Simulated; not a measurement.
How much do the gradients of NbPO₅ depend on the method?

Cell: a COD entry, ions relaxed with PBE at fixed cell.

```cif
data_NbPO5
_symmetry_space_group_name_H-M 'P4/n:1'
_symmetry_Int_Tables_number 85
_cell_length_a 6.3873
_cell_length_b 6.3873
_cell_length_c 4.1037
_cell_angle_alpha 90.000
_cell_angle_beta 90.000
_cell_angle_gamma 90.000
loop_
_atom_site_label
_atom_site_type_symbol
_atom_site_symmetry_multiplicity
_atom_site_Wyckoff_symbol
_atom_site_fract_x
_atom_site_fract_y
_atom_site_fract_z
Nb Nb 2 c 0.5000 0.0000 0.7844
P P 2 b 0.5000 0.5000 0.5000
O5 O 2 c 0.5000 0.0000 0.2146
O7 O 8 g 0.0341 0.1935 0.2831
```

One atom of each set is listed.

First run. All values are calculated (DFT, PBE, plane waves and PAW, scalar-relativistic, 420 eV cutoff, Γ-centred 4×4×6 k-points, Fermi–Dirac smearing 0.02 eV), not measured.

```tsv
site	V_zz (10²¹ V/m²)	η
Nb	-0.11	0.00
P	1.10	0.00
O5	-0.42	0.00
O7	9.92	0.06
```

Second run. The same atoms and settings, except that the functional is r2SCAN and the cutoff is 500 eV.

**Question.** What does the second run give?

**Answer.** 

```json
{"site": "Nb", "V_zz": "0.65", "η": "0.00", "change of V_zz": "+0.76"}
{"site": "P", "V_zz": "1.09", "η": "0.00", "change of V_zz": "-0.01"}
{"site": "O5", "V_zz": "-0.27", "η": "0.00", "change of V_zz": "+0.15"}
{"site": "O7", "V_zz": "10.11", "η": "0.06", "change of V_zz": "+0.19"}
```

The largest change of V_zz is on Nb, from -0.11 to 0.65. In per cent, |V_zz| changes by -1 on P, +2 on O (all sites that start above 0.5). V_zz changes sign on Nb (same axis).

Without spin–orbit coupling (the program notes it for Nb) the gradients can shift by some per cent, and by up to a factor of two, as the program warns.
For the second run: The largest force is 0.5 eV/Å, so the atoms aren't at the calculated equilibrium and relaxing them would move these values.

Timing: of two timed runs behind this (inputs of 14 atoms), the shorter took 45 s of wall time and the longer 87 s, on one thread of Arm Neoverse V1. Launch command: `dft run input.yaml --threads 1 --pin off --max-ram 2560MiB --backend cpu --events-out ev --progress --plain --runs-dir out`. The hosts were shared with other jobs. The program was a development build.
